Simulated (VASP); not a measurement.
Write the native input for VASP 6.6.1 that does the following.

* Task: single point
* Functional: PBEsol
* Potentials or basis: VASP PAW PBE potentials, release 64 (Al, Pd)
* Cutoff: 520 eV
* k mesh: 12 × 12 × 12
* Occupations: gaussian, width 0.1 eV
* Spin: no spin polarisation
* Dipole correction: no
* Further INCAR settings: ALGO = Fast; EDIFF = 1e-06; NBANDS = 14

The structure of AlPd lies in POSCAR:

```
AlPd
1.0
    3.0505254800      0.0000000000      0.0000000000
    0.0000000000      3.0505254800      0.0000000000
    0.0000000000      0.0000000000      3.0505254800
Al Pd
1 1
Direct
   -0.0385999071      0.0278378268     -0.0123683609
    0.5000000000      0.5000000000      0.5000000000
```

The cell comes from a database or a generator and needn't be the stable form of this composition.

The cell isn't the ideal one: one atom moved.

These files were run (other wordings do the same):

INCAR

```
SYSTEM = AlPd
PREC = Accurate ; ENCUT = 520
EDIFF = 1E-6 ; ISMEAR = 0
SIGMA = 0.1 ; LREAL = .False.
LASPH = .True. ; NELM = 100
ALGO = Fast ; ISIF = 2
LWAVE = .False. ; LCHARG = .False.
GGA = PS ; NBANDS = 14
```

KPOINTS

```
Automatic mesh
0
Gamma
  12 12 12
  0 0 0
```

Potentials or basis: VASP PAW PBE potentials, release 64 (Al, Pd).

Run with:

```bash
$ cat potpaw_PBE.64/Al/POTCAR potpaw_PBE.64/Pd/POTCAR > POTCAR
$ mpirun -np 1 vasp_std > vasp.out
```

It gave:

| Quantity | Value |
| --- | --- |
| Pressure | 0.1 GPa |
| Largest force | 0.687 eV/Å |
| Band gap on the k mesh | none (metal or under the smearing width) |

Caveat: the PAW data sets were made with another functional, which shifts forces and pressure a little.

It took 100 s on 1 thread of Intel(R) Xeon(R) Platinum 8488C (Sapphire Rapids), on a shared host, peak memory 0.44 GiB.
